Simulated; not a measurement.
## PbSb: how the free axis answers a strain

PbSb, Fm-3m, a = 6.383 Å. The structure is a Materials Project entry; whether it is the stable form wasn't checked. The program: PBE, PAW, 420 eV, Γ-centred 10×10×8 mesh on 4 atoms, Gaussian smearing 0.10 eV; no spin polarisation. Series: biaxial strain in the a-b plane, c and atoms relaxed; x is the strain in per cent. The axes a, b, c are those of the computed cell (4.513, 4.513, 6.383 Å), along [1 1 0], [-1 1 0], [0 0 1] of the cell named above. y is the change of c in per cent of 6.383 Å.

```tsv
x (%)	y (%)
-6.0	?
-4.0	1.55
-2.0	0.36
0.0	0.00
2.0	-0.41
4.0	-0.90
```

Problem. Fit y = c1 x + c2 x² to the other rows, say what c1 measures, and predict the missing y.

Solution. Least squares on the rows shown. y = −0.2835 x + 0.01875 x². With no stress along c, c1 = −2C12/C11 = -0.283. With a term in x³ added, the coefficient of x becomes -0.1546, 45 % less, which shows how far this figure hangs on the form. At x = -6.0 the fit asked for gives 2.38 %. The run gave 2.67 %, so the fit is 0.29 % too low, within twice the rms miss on the fitted rows (0.16 %): the form describes this series only roughly.

Spin–orbit coupling is left out, which can shift energies with elements as heavy as these.

Wall times with 4 atoms in the input, where recorded: PBE single point, 33 s; PBE cell relaxation (5 runs), 74 s to 1.7 min each. They ran on one thread (processor not recorded). This isn't a like-for-like benchmark. The program was a development build.
